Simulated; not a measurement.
# LiTaO3 (R3c): relaxation of the atoms with PBE

Aim: the relaxation of the atoms of LiTaO3 with PBE.

Everything below comes from runs of the program. Logs are shortened: lines on timing, memory, paths and dates and some standing lists are left out, and cuts for length are marked.

### 1 The cell of the first run

Symmetry: R3c, No. 161, trigonal system. The conventional cell has a = 5.154 Å, b = 5.154 Å, c = 13.645 Å, α = 90.00°, β = 90.00°, γ = 120.00°. Ta (site symmetry 3) has 6 O at 1.91 to 2.06 Å as nearest neighbours. O (site symmetry 1) has 2 Ta at 1.91 to 2.06 Å and 1 Li at 2.04 Å as nearest neighbours. Around Li (site symmetry 3) lie 6 O at 2.04 to 2.29 Å.

### 2 Relaxation of the atoms, PBE (strained by -1 %)

The input, input.yaml:

```yaml
crystal:
  lattice:
    - [2.577, 1.4878316437, 4.54839]
    - [-2.577, 1.4878316437, 4.54839]
    - [0.0, -2.9756632874, 4.54839]
  atoms:
    - { symbol: Ta, position: [0.4991, 0.4991, 0.4991] }
    - { symbol: Ta, position: [0.9991, 0.9991, 0.9991] }
    - { symbol: O, position: [0.1363, 0.77357, 0.38073] }
    - { symbol: O, position: [0.77357, 0.38073, 0.1363] }
    - { symbol: O, position: [0.38073, 0.1363, 0.77357] }
    - { symbol: O, position: [0.88073, 0.27357, 0.6363] }
    - { symbol: O, position: [0.6363, 0.88073, 0.27357] }
    - { symbol: O, position: [0.27357, 0.6363, 0.88073] }
    - { symbol: Li, position: [0.2192, 0.2192, 0.2192] }
    - { symbol: Li, position: [0.7192, 0.7192, 0.7192] }
hamiltonian:
  xc: pbe
  pseudopotentials: { kind: paw }
kpoints:
  mp_grid: { grid: [5, 5, 5] }
scf:
  occupations: { method: fermi_dirac, width: 0.05 }
output:
  forces: true
  stress: true
  eigenvalues: true
relax:
  f_tol: 0.01
  max_steps: 40
```

Potentials or basis: built-in PAW.

Launch:

```
$ dft run input.yaml --threads 4 --pin off --max-ram 11264MiB --backend cpu --events-out ev --progress --plain --runs-dir out
```

Output:

```text
Warning: output.stress: scf.convergence.dr2_threshold = 1e-7 eV (the SCF's general default) is looser than the 1e-9 eV advised for a printed stress (1e-10 eV for each atom of the cell: 10). What an SCF threshold leaves in a stress goes as its square root, and in the free energy as the threshold itself, and one threshold admits the most on a small cell: of the crystals measured, under no hybrid functional and no lock of the moments, on runs that ended without the residual-converged pass, on stresses that held no estimate of that error, the worst erred by over 100 MPa in a component at 1e-7 eV an atom and by under 5 at 1e-10. Every solve of this run answers to scf.convergence.dr2_threshold, and the tensor of one is reported: a single SCF on the reported geometry and on this run's grids (its basis.xc_grid and basis.ecutrho_ratio typed), with scf.convergence.dr2_threshold at 1e-9 eV or tighter, prints it and tightens no other solve. Else set scf.convergence.dr2_threshold to 1e-9 eV or tighter. The threshold is an SCF's pass mark: one that does not reach it within its budget of iterations ends unconverged, or closes short of it on a stop that the run arms, and scf.convergence.dr2_threshold's page says what that costs each kind of run
Warning: RAYON_NUM_THREADS=4 ignored (pool sized by the plan → 4); use --threads N
Engine: dft, aarch64-unknown-linux-gnu
Pseudopotentials: kind: paw
Pseudopotential: Ta, paw, valence charge 13, recommended cutoff 420 eV (normal), Ta.paw
Pseudopotential: O, paw, valence charge 6, recommended cutoff 420 eV (normal), O.paw
Pseudopotential: Li, paw, valence charge 3, recommended cutoff 420 eV (normal), Li.paw
Functional definition: PBE
  parameter kappa = 0.804
  parameter beta = 0.06672455060314922
  exchange = pbe_x(kappa = kappa, mu = beta*pi^2/3)
  correlation = pbe_c(beta = beta)
Crystal: 10 atoms, lattice volume = 104.635 Å³
Basis set: ecut = 420 eV, 2019 PW (Γ), exchange–correlation on 80×80×80 points (8 copies of the dense FFT grid, shifted against one another)
Bands: 44, of which v1, the nominal top of the filled ones, is band 34 counted from 1 (33 counted from 0)
Symmetry: 6 space group operations
Space group: R3c (ITA 161), of the structure as read, at distance tolerance 4.7e-5 Å
k-points: 19 of 125 (time reversal used)
Non-local potential: Ta, projectors of the file, l = 0: 3, l = 1: 2, l = 2: 2, l = 3: 1
Non-local potential: O, projectors of the file, l = 0: 2, l = 1: 2, l = 2: 1
Non-local potential: Li, projectors of the file, l = 0: 3, l = 1: 2, l = 2: 1
PAW form: soft (Blöchl's): semilocal exchange-correlation on the pseudo side does not see the compensation charge
PAW one-centre angular grid: Ta, 590 points (default); XC on 64 Gauss nodes
PAW one-centre angular grid: O, 110 points (default); XC on 64 Gauss nodes
[... 58 lines left out ...]
  E_kinetic    = 1826.860932
  E_local      = -3936.887271  (includes V_loc(G=0)·N_el)
  E_nonlocal   = 250.277645
  E_hartree    = 1374.159527
  E_xc         = -902.117337
  E_vxc        = -1001.828513  (∫ρ·V_xc dr)
  E_paw        = -17785.160765  (= ΣΔE_a)
  E_vpaw       = -467.165723  (= ΣTr[D̂ρ^β])
  E_aug_tail   = 0.015156  (compensation charges beyond the density's cutoff)
  E_ewald      = -4517.859601
  E_smearing   = -0.000000  (= −TS)
  E_closure    = 0.000000  (closes the sum)
  Σ components = -23690.711715   (vs F -23690.711715, Δ=0.00e0)
--- Forces (eV/Å), atoms counted from 1 ---
  atom   1  Ta     0.00000000     0.00000000    -0.00435279
  atom   2  Ta     0.00000000     0.00000000    -0.00435279
  atom   3  O      0.00425914    -0.00424075     0.00247345
  atom   4  O     -0.00580217    -0.00156814     0.00247345
  atom   5  O      0.00154303     0.00580890     0.00247345
  atom   6  O      0.00580217    -0.00156814     0.00247345
  atom   7  O     -0.00154303     0.00580890     0.00247345
  atom   8  O     -0.00425914    -0.00424075     0.00247345
  atom   9  Li     0.00000000    -0.00000000    -0.00303232
  atom  10  Li    -0.00000000    -0.00000000    -0.00303232
  max |Σ_I F_I| component: 7.05e-5 eV/Å
--- Stress (GPa, compression-positive) ---
        3.839900       0.000000      -0.000000
        0.000000       3.839900       0.000000
       -0.000000       0.000000       6.638590
  P = ⅓ Tr σ = 4.7728 GPa (47.728 kbar)
--- Band table (eV; the first three rows and the last of 19) ---
  k-point 0: bands = ["-59.0894", "-59.0847", "-34.7094", "-34.7065", "-25.7544", "-25.7544", "-25.7318", "-25.6366", "-25.6366", "-25.5972", "-9.5775", "-8.6900", "-8.6900", "-7.6719", "-7.5490", "-7.5490", "3.1147", "3.1811", "3.1811", "3.5204", "3.5204", "3.8703", "5.4934", "5.4934", "5.7154", "6.4430", "7.0302", "7.2429", "7.2429", "7.3383", "7.3383", "7.5699", "7.7873", "7.7873", "11.7272", "11.7272", "11.9763", "13.6624", "13.6624", "14.2425", "14.9419", "16.8272", "16.8272", "18.3946"]
  k-point 1: bands = ["-59.0890", "-59.0852", "-34.7092", "-34.7068", "-25.7447", "-25.7435", "-25.7186", "-25.6491", "-25.6483", "-25.6100", "-9.4076", "-8.6047", "-8.5961", "-7.8136", "-7.7189", "-7.6772", "3.1955", "3.3423", "3.4579", "3.6645", "3.8052", "4.1081", "5.1316", "5.3342", "5.3911", "6.4095", "6.7580", "6.8686", "7.1526", "7.2841", "7.4715", "7.5364", "7.6368", "7.7458", "11.8944", "11.9160", "12.2549", "13.6748", "13.7859", "13.9615", "15.4991", "16.6507", "16.8761", "18.7569"]
  k-point 2: bands = ["-59.0878", "-59.0864", "-34.7085", "-34.7076", "-25.7174", "-25.7148", "-25.6848", "-25.6807", "-25.6784", "-25.6434", "-8.9492", "-8.4426", "-8.3475", "-8.2337", "-8.0096", "-7.9801", "3.5937", "3.6897", "3.8268", "4.3038", "4.3196", "4.5185", "4.5217", "4.9427", "5.1579", "5.5987", "5.9223", "6.0662", "7.3361", "7.4383", "7.4473", "7.5062", "7.6260", "7.6786", "12.2703", "12.4437", "12.9068", "13.2133", "13.5418", "13.5687", "16.5550", "16.7346", "17.5024", "18.5299"]
  k-point 18: bands = ["-59.0872", "-59.0869", "-34.7081", "-34.7079", "-25.7454", "-25.7185", "-25.7030", "-25.6744", "-25.6509", "-25.6257", "-8.8706", "-8.7202", "-8.2729", "-8.1762", "-8.0608", "-7.8606", "3.2948", "3.7410", "3.8788", "4.3214", "4.3958", "4.5577", "4.9085", "5.0691", "5.3478", "5.6568", "5.8923", "6.3076", "6.8202", "6.8434", "7.2882", "7.4071", "7.4355", "7.5886", "12.6716", "12.7130", "13.1168", "13.3080", "13.5730", "13.6592", "16.6331", "17.1974", "17.3436", "17.8895"]
--- Relaxed structure (5 steps of the walk, 5 accepted, 0 SCFs on fresh bases) ---
  F+E_penalty+E_count = -23690.71171487 eV   max|allowed force component| = 5.809e-3 eV/Å
  atoms:
    - { symbol: Ta, position: [0.499714305943891, 0.499714305943891, 0.49971430594389094] }
    - { symbol: Ta, position: [0.9997143059438909, 0.9997143059438909, 0.9997143059438909] }
    - { symbol: O, position: [0.13049780764778196, 0.7745553611571107, 0.3860161667336325] }
    - { symbol: O, position: [0.7745553611571108, 0.3860161667336325, 0.13049780764778196] }
    - { symbol: O, position: [0.3860161667336325, 0.13049780764778202, 0.7745553611571105] }
    - { symbol: O, position: [0.8860161667336324, 0.27455536115711054, 0.6304978076477818] }
    - { symbol: O, position: [0.6304978076477818, 0.8860161667336324, 0.2745553611571105] }
    - { symbol: O, position: [0.27455536115711054, 0.6304978076477818, 0.8860161667336324] }
    - { symbol: Li, position: [0.2181163585175841, 0.2181163585175841, 0.2181163585175841] }
    - { symbol: Li, position: [0.7181163585175843, 0.7181163585175843, 0.7181163585175842] }
```

Wall time 10 s (4 threads of Arm Neoverse V2, shared host); peak memory 0.44 GiB.

What came out:

- Free energy: -23690.7117 eV
- Energy gained by relaxing: 2.6 meV/atom
- Ionic steps: 5
- Pressure after relaxing: 4.8 GPa
- Largest force after relaxing: 0.006 eV/Å
- Band gap on the k mesh: 3.91 eV, indirect (least direct gap 3.94 eV)

Forces on the atoms (eV/Å):
```
Ta   0.000  0.000 -0.004
Ta   0.000  0.000 -0.004
O    0.004 -0.004  0.002
O   -0.006 -0.002  0.002
O    0.002  0.006  0.002
O    0.006 -0.002  0.002
O   -0.002  0.006  0.002
O   -0.004 -0.004  0.002
Li   0.000  0.000 -0.003
Li   0.000  0.000 -0.003
```

Step by step:
```
step  energy change (eV)  largest force (eV/Å)
   1              0.0000                0.3107
   2             -0.0231                0.1144
   3             -0.0260                0.0303
   4             -0.0260                0.0217
   5             -0.0262                0.0065
```

Final structure:
```yaml
crystal:
  lattice:
    - [2.57700, 1.48783, 4.54839]
    - [-2.57700, 1.48783, 4.54839]
    - [0.00000, -2.97566, 4.54839]
  atoms:
    - { symbol: Ta, position: [0.49971, 0.49971, 0.49971] }
    - { symbol: Ta, position: [0.99971, 0.99971, 0.99971] }
    - { symbol: O, position: [0.13050, 0.77456, 0.38602] }
    - { symbol: O, position: [0.77456, 0.38602, 0.13050] }
    - { symbol: O, position: [0.38602, 0.13050, 0.77456] }
    - { symbol: O, position: [0.88602, 0.27456, 0.63050] }
    - { symbol: O, position: [0.63050, 0.88602, 0.27456] }
    - { symbol: O, position: [0.27456, 0.63050, 0.88602] }
    - { symbol: Li, position: [0.21812, 0.21812, 0.21812] }
    - { symbol: Li, position: [0.71812, 0.71812, 0.71812] }
```

Caveat: odd divisions of the mesh miss points on the zone boundary, where band edges often lie, so the gap on the mesh can be too wide; the pressure holds a Pulay correction of +0.7 GPa for the finite cutoff; spin-orbit coupling is left out, which moves the levels of the heavy elements; the thresholds are loose for stress. A k mesh can miss the band edges.
